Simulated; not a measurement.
## YS under strain

Level of theory: DFT PBEsol, scalar-relativistic, plane waves, PAW. Settings: 420 eV cutoff, 14×14×10 k-mesh, Gaussian smearing of 0.10 eV, no spin polarisation.

Starting point, cell and atoms relaxed:

```
Y S
1.0
     2.73018    2.73018    0.00000
    -2.73018    2.73018    0.00000
     0.00000    0.00000    5.46036
Y S
2 2
Direct
  0.50000 0.50000 0.00000
  0.00000 0.00000 0.50000
  0.00000 0.00000 0.00000
  0.50000 0.50000 0.50000
```

Deformation: biaxial strain in the a-b plane, with the length and tilt of c and the atoms relaxed, all within the symmetry that the strain leaves. Energies are extrapolated to zero smearing. On this cell's mesh the reference holds a stress of up to 0.21 GPa.

| strain (%) | ΔE (meV/atom) | a (Å) | b (Å) | c (Å) |
| --- | --- | --- | --- | --- |
| -4.5 | 84.9 | 3.687 | 3.687 | 5.511 |
| -3.0 | 35.6 | 3.745 | 3.745 | 5.494 |
| -1.5 | 8.5 | 3.803 | 3.803 | 5.475 |
| +0.0 | 0.0 | 3.861 | 3.861 | 5.460 |
| +1.5 | 7.1 | 3.919 | 3.919 | 5.438 |
| +3.0 | 27.7 | 3.977 | 3.977 | 5.423 |
| +4.5 | 59.8 | 4.035 | 4.035 | 5.410 |

(1) What stiffness (1/V) d²E/dε² at zero strain does a cubic fit over all points give?

(2) How does the free axis c answer a small strain?

Results:

(1) A cubic fit gives (1/V) d²E/dε² = 564 GPa at zero strain (twice the biaxial modulus).

(2) Between the innermost points its strain is -0.23 times the applied one.

Cost: 7 runs of about 13 core-minutes in all, on Arm Neoverse V1 (shared hosts).